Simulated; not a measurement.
# Deforming BeTe

```yaml
crystal:
  lattice:
    - [0.00000, 2.77000, 2.77000]
    - [2.77000, 0.00000, 2.77000]
    - [2.77000, 2.77000, 0.00000]
  atoms:
    - { symbol: Be, position: [0.00000, 0.00000, 0.00000] }
    - { symbol: Te, position: [0.75000, 0.75000, 0.75000] }
```

Atom numbers follow the list: Be1, Te2.

The cell is COD entry 9008838, as deposited and not checked against the literature; nothing was relaxed. It differs from other determinations.

Spin–orbit coupling is left out, though it moves levels of the heavy atoms by tenths of an eV or more.

These are results of DFT, PBE, all-electron LAPW, scalar-relativistic, not measurements.

Numerical set-up: a Γ-centred 11×11×11 k mesh, Fermi–Dirac smearing of 0.05 eV, basis error target 0.5 meV/atom, no spin polarisation.

The unchanged cell is at 4.27 GPa.

x, y and z are the Cartesian axes of the cell as listed; fractional coordinates follow a strain, and an engineering shear is twice the off-diagonal strain component.

(1) One change gave: energy change +3 meV/atom; stress change (xx, yy, zz, yz, xz, xy) 0.06, 0.06, 0.06, -1.06, -1.06, -1.06 GPa, compression positive; change of the force on Te2 (0.082, 0.082, 0.082) eV/Å; gap on the k mesh 1.89 → 1.85 eV. Which change was it?
A. z strained by +3 % at fixed volume
B. equal xy, yz and zx engineering shear strains of +1.5 %
C. atom 1 (Be) moved by (0.1155, 0.1155, 0.1155) Å

Answers

(1) B. For z strained by +3 % at fixed volume: energy change +6 meV/atom; stress change (xx, yy, zz, yz, xz, xy) 1.00, 1.00, -2.03, 0.00, 0.00, 0.00 GPa, compression positive; gap on the k mesh 1.89 → 1.70 eV. For atom 1 (Be) moved by (0.1155, 0.1155, 0.1155) Å: energy change +60 meV/atom; stress change (xx, yy, zz, yz, xz, xy) 0.89, 0.89, 0.89, -1.81, -1.81, -1.81 GPa, compression positive; change of the force on Be1 (-0.596, -0.596, -0.596) eV/Å; gap on the k mesh 1.89 → 1.24 eV.

Time and hardware: 4 timed runs behind this (inputs of 2 atoms) took 20 to 36 s of wall time each, on one thread (processor not recorded). The program was a development build.
